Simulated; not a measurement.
# Stress against strain in WSe2

```
CELL_PARAMETERS angstrom
3.29000 0.00000 0.00000
-1.64500 2.84922 0.00000
0.00000 0.00000 12.97000
ATOMIC_POSITIONS crystal
W 0.33333 0.66667 0.25000
W 0.66667 0.33333 0.75000
Se 0.33333 0.66667 0.62100
Se 0.66667 0.33333 0.12100
Se 0.33333 0.66667 0.87900
Se 0.66667 0.33333 0.37900
```

Atoms are numbered in the order listed.

Conventional cell: a = 3.290 Å, b = 3.290 Å, c = 12.970 Å, α = 90.00°, β = 90.00°, γ = 120.00°. Around W (atom 1) lie 6 Se at 2.53 Å. Se (atom 3) has 3 W at 2.53 Å as nearest neighbours.

The cell is COD entry 9009146, as deposited and not checked against the literature; nothing was relaxed.

No spin–orbit coupling, which matters for the heavy atoms here.

Computed with an electronic-structure code, DFT, PBE, all-electron LAPW, scalar-relativistic.

Numerical set-up: a Γ-centred 11×11×3 k mesh, Fermi–Dirac smearing of 0.08 eV, basis error target 0.5 meV/atom, no spin polarisation.

The strain is applied along the Cartesian axes of the cell as listed (the other components stay zero). Fractional coordinates are held (clamped ions).

σ is the change of stress from the unstrained cell, whose pressure is 3.75 GPa (positive in compression); in σ tension is positive, so slopes are stress–strain coefficients at that pressure.

Only quantities that a quadratic follows smoothly over the whole series are listed; rougher ones are left out.

```csv
εzz,σzz (GPa),σxx (GPa)
-0.0300,-9.14,-3.46
-0.0200,-5.95,-2.23
-0.0100,-2.90,-1.08
0.0000,0.00,0.00
0.0200,5.40,1.94
0.0300,7.90,2.81
```

**Question.** Fit the series and read off the stiffness at zero strain.

**Answer.** Least-squares fits y = p0 + p1 x + p2 x² to the rows give σzz (GPa): p1 = 284, p2 = -690; σxx (GPa): p1 = 104, p2 = -360. So C33 = 284 GPa and C13 = 104 GPa, for these axes.

**Question.** One run, at εzz = 0.0100, is withheld. Predict its row.

**Answer.** The fits give 2.77, 1.01; the run gave 2.76, 1.00.

Cost: 7 timed runs behind this (inputs of 6 atoms) took 90 s to 2.6 min of wall time each (median 2.5 min), on 2 threads of various Arm Neoverse and Intel Xeon processors. Launch command: `dft run input.yaml --threads 2 --pin off --max-ram 6144MiB --backend cpu --events-out ev --progress --plain --runs-dir out`. The hosts were shared, so the times are rough. The program was a development build.
